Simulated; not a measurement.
**WSeS: do energies and stresses tell the same story?**

Computed with DFT PBEsol, scalar-relativistic, plane waves, PAW.

Cutoff 420 eV; k points 12×12×2 on the computed 6-atom cell (Γ-centred); Gaussian smearing, width 0.02 eV; no spin polarisation.

Relaxed cell: P3m1, a = 3.206 Å, b = 3.206 Å, c = 22.545 Å, α = 90.00°, β = 90.00°, γ = 120.00°, 6 atoms in the primitive cell. Whether it is the stable form of this composition wasn't checked.

Energies at zero smearing and pressures from the stress tensor, at volumes with shape and atoms relaxed:
```json
{"V (Å³/atom)": "31.434", "E − E(first) (meV/atom)": "0.00", "P (GPa)": "0.011"}
{"V (Å³/atom)": "32.438", "E − E(first) (meV/atom)": "0.00", "P (GPa)": "0.008"}
{"V (Å³/atom)": "33.441", "E − E(first) (meV/atom)": "0.00", "P (GPa)": "0.007"}
{"V (Å³/atom)": "34.444", "E − E(first) (meV/atom)": "0.01", "P (GPa)": "-0.035"}
{"V (Å³/atom)": "35.447", "E − E(first) (meV/atom)": "0.01", "P (GPa)": "-0.034"}
```

Problem. Check P = −dE/dV between neighbouring volumes, and get the bulk modulus from the pressures alone.

Solution. With 1 eV/Å³ = 160.2 GPa:
```
middle V (Å³/atom)  −ΔE/ΔV (GPa) mean P (GPa)
            31.936         0.000         0.009
            32.939         0.000         0.007
            33.943        -0.001        -0.014
            34.946         0.000        -0.035
```

The two differ by 0.035 GPa at most. The mean of two end pressures misses the average over a step by about ΔV² P″/12, up to 0.010 GPa here; with that taken off 0.045 GPa remains, from the finite cutoff, the mesh or the relaxation's tolerance. Around V = 32.438 Å³/atom, the two neighbours give B = −V ΔP/ΔV = 32.438 × 0.004 / 2.006 = 0.1 GPa, against B0 = 0.0 GPa from the Birch–Murnaghan fit of the energies, which describes these points poorly (B0' = 22.6).

Spin–orbit coupling is left out, which can shift energies with elements as heavy as these. The cell holds layers, and where no dispersion correction was added their binding is poorly described.

Wall time of the runs with 6 atoms in the input, where recorded: PBEsol cell relaxation, 61 s on 4 threads of Arm Neoverse V2; PBEsol fixed-volume relaxation (4 runs), 94 s to 1.9 min each on 2 threads of Arm Neoverse V1; PBEsol single point, 2.7 min on 2 threads of Arm Neoverse V1. Launch command of the longest: `dft run input.yaml --threads 2 --pin off --max-ram 5120MiB --backend cpu --events-out ev --progress --plain --runs-dir out`. This isn't a like-for-like benchmark. The hosts were shared, so the times are rough. The program was a development build.
